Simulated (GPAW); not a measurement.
Here is a GPAW 26.7.0 calculation.

The input run.py:

```python
from ase.filters import FrechetCellFilter
from ase.io import read, write
from ase.optimize import BFGS
from gpaw import GPAW, PW, setup_paths

setup_paths.insert(0, '.')

atoms = read('C.xyz')

calc = GPAW(mode=PW(800),
            xc='GGA_X_PBEINT+GGA_C_PBEINT',
            kpts={'size': (7, 7, 2), 'gamma': True},
            occupations={'name': 'fermi-dirac', 'width': 0.05},
            nbands=32,
            convergence={'density': 1e-06, 'energy': 1e-06, 'eigenstates': 1e-10},
            maxiter=150,
            txt='gpaw.txt')
atoms.calc = calc
opt = BFGS(FrechetCellFilter(atoms), trajectory='relax.traj', logfile='-')
done = opt.run(fmax=0.02, steps=100)
calc.write('gs.gpw')
write('result.traj', atoms)
print('Converged:', done)
print('Cell:', atoms.cell.cellpar().round(4))
print('Volume:', round(atoms.get_volume(), 4))
print(atoms.get_scaled_positions().round(5))
```

C.xyz

```xyz
8
Lattice="2.5221000000 0.0000000000 0.0000000000 -1.2610500000 2.1842026709 0.0000000000 0.0000000000 0.0000000000 8.2371000000" Properties=species:S:1:pos:R:3 pbc="T T T"
C      1.2610500001      0.7280675569      6.9500531250
C     -0.0000000001      1.4561351140      2.8315031250
C      1.2610500001      0.7280675569      5.4055968750
C     -0.0000000001      1.4561351140      1.2870468750
C      0.0000000000      0.0000000000      7.4648718750
C      0.0000000000      0.0000000000      3.3463218750
C      0.0000000000      0.0000000000      4.8907781250
C      0.0000000000      0.0000000000      0.7722281250
```

Potentials or basis: PAW data sets generated in the run's folder for this functional, pw.

Launch:

```bash
$ gpaw-setup -f GGA_X_PBEINT+GGA_C_PBEINT C
$ OMP_NUM_THREADS=1 python run.py
```

Problem. What does it give for the band gap on the k mesh?

Solution. 4.39 eV, indirect (least direct gap 5.25 eV).

Problem. What does it give for the relaxed volume?

Solution. 5.65 Å³/atom.

Problem. Predict the space group after relaxing (to 0.05 Å).

Solution. P6_3/mmc (No. 194).

The path:
```csv
step,energy change (eV),largest force (eV/Å),pressure (GPa),volume (Å³)
1,0.0000,0.3305,-1.82,45.38
2,-0.0096,0.0885,-1.71,45.36
3,-0.0125,0.0395,-1.47,45.34
4,-0.0145,0.0984,-1.14,45.30
5,-0.0178,0.1250,-0.39,45.22
6,-0.0191,0.0680,0.02,45.18
7,-0.0193,0.0127,0.09,45.17
```

Caveat: the k mesh is coarse; the real-space grid changes only in steps as the cell moves; an odd mesh through Γ misses points on the zone boundary, where band edges often lie.

Run time: the PBEint cell relaxation behind this (8 atoms in its input) needed 3 min of wall time on one thread of Arm Neoverse V1. The host was shared with other jobs.
